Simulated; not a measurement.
# Ta2Si, space group I4/mcm: a conversion between chain and input file

Program: an electronic-structure code, Python API.

The script, `run_convert.py`:
```python
"""Write the input file for Ta2Si without running it."""

import dft as az

structure = (
    az.Lattice.from_parameters(5.043543, 5.043543, 5.043543, alpha=104.49946, beta=104.49946, gamma=119.95094)
    .atom("Ta", [0.663593, 0.836407, 0.5])
    .atom("Ta", [0.836407, 0.336407, 0.172814])
    .atom("Ta", [0.336407, 0.163593, 0.5])
    .atom("Ta", [0.163593, 0.663593, 0.827186])
    .atom("Si", [0.25, 0.25, 0.0])
    .atom("Si", [0.75, 0.75, 0.0])
)

calc = (
    structure.calculation()
    .functional("pbe")
    .pseudopotentials("paw")
    .kpoints(6, center="gamma")
    .occupations("gaussian")
    .optics(broadening_width=0.1)
)
print(calc.to_yaml())
```

Output of `python run_convert.py`:
```text
crystal:
  lattice:
    a: 5.043543
    b: 5.043543
    c: 5.043543
    alpha: 104.49946
    beta: 104.49946
    gamma: 119.95094
  atoms:
    - { symbol: Ta, position: [0.663593, 0.836407, 0.5] }
    - { symbol: Ta, position: [0.836407, 0.336407, 0.172814] }
    - { symbol: Ta, position: [0.336407, 0.163593, 0.5] }
    - { symbol: Ta, position: [0.163593, 0.663593, 0.827186] }
    - { symbol: Si, position: [0.25, 0.25, 0.0] }
    - { symbol: Si, position: [0.75, 0.75, 0.0] }
kpoints:
  mp_grid:
    grid: [6, 6, 6]
    shift: [0.0, 0.0, 0.0]
hamiltonian:
  xc: pbe
  pseudopotentials:
    kind: paw
scf:
  occupations:
    method: gaussian
output:
  optics:
    sigma: 0.1
```

The input is only written out: it wasn't run, and its settings aren't tested. The structure comes from a database and needn't be a stable phase.

Cost: the run behind this (6 atoms in its input) took 0.3 s on one thread of Intel Xeon 6975P-C (Granite Rapids). The host was shared, and the program was a development build.
